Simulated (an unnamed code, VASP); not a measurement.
# Two plane-wave programs on ZrSe

```
CELL_PARAMETERS angstrom
3.57759 0.00000 0.00000
-1.78879 3.09828 0.00000
0.00000 0.00000 3.35661
ATOMIC_POSITIONS crystal
Zr 0.33333 0.66667 0.00000
Se 0.66667 0.33333 0.50000
```

Change from the starting cell: strain -0.0750 x Voigt [0, 0, 1, 0, 0, 0], atoms carried along.

Alike in both runs: task single point; functional PBEsol; k mesh 15 × 15 × 14; occupations gaussian, width 0.15 eV; no spin polarisation.

|  | VASP | unnamed code |
| --- | --- | --- |
| version | VASP 6.6.1 | unnamed code |
| potentials or method | VASP PAW PBE potentials, release 64 (Zr_sv, Se) | scalar-relativistic, plane waves, PAW |
| plane-wave cutoff (eV) | 520 | 420 |
| valence electrons in the cell | 18 | 28 |

The unnamed code gave:

```
gap on the k mesh at the Fermi level (eV)       : none
pressure (GPa)                                  : 8.4
largest component of the traceless stress (GPa) : 8.99
```

Q: Estimate VASP's values.

A: gap on the k mesh at the Fermi level (eV): none; pressure (GPa): 8.8; largest component of the traceless stress (GPa): 9.06.

A gap of «none» marks a metal or a gap that the smearing closes. With one functional, cell and mesh, what is left measures potentials, basis and numerics. The two sets of potentials don't hold the same shells in valence.

Caveats: the PAW data sets were made with another functional, which shifts forces and pressure a little (VASP).
